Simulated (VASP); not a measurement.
Runs of VASP 6.6.1 on MnAl15N16 (a cell with a defect). The cell holds a defect, 32 atoms: a = 6.220 Å, b = 6.220 Å, c = 9.960 Å, α = 90.00°, β = 90.00°, γ = 120.00°. 

| spin | fixed moment (μB) | mesh quality | gap on the mesh (eV) | moment (μB) | largest force (eV/Å) |
| --- | --- | --- | --- | --- | --- |
| collinear, zero start | 0 | coarse | - | 0.00 | 0.62 |
| collinear, ferromagnetic start | 2 | coarse | - | 2.00 | 1.49 |
| collinear, ferromagnetic start | - | coarse | (a) | 4.00 | 1.90 |
| off | - | not flagged | 1.87 | - | 0.62 |
| collinear, ferromagnetic start | 4 | coarse | - | 4.00 | 1.90 |

Alike in all rows: task single point; level PBEsol+U; potentials or basis VASP PAW PBE potentials, release 64 (Mn_pv, Al, N); Mn d U = 3.5 eV; cell as given; k mesh 3 × 3 × 2; cutoff (eV) 450; smearing gaussian 0.03 eV.

Estimate the missing entries.

(a) none.

Caveats: some runs use coarse meshes; the PAW data sets were made with another functional, which shifts forces and pressure a little; the total moment is fixed, so each spin has its own Fermi level (some runs).

A k mesh can miss the band edges.

Run times: 5 timed runs behind this (PBEsol+U single point; inputs of 32 atoms) took 6.8 to 29 min of wall time each (median 17 min), on one MPI rank of Intel Xeon Platinum 8488C (Sapphire Rapids). Launch command: `mpirun -np 1 vasp_std > vasp.out`. The hosts were shared with other jobs, which can slow a run.
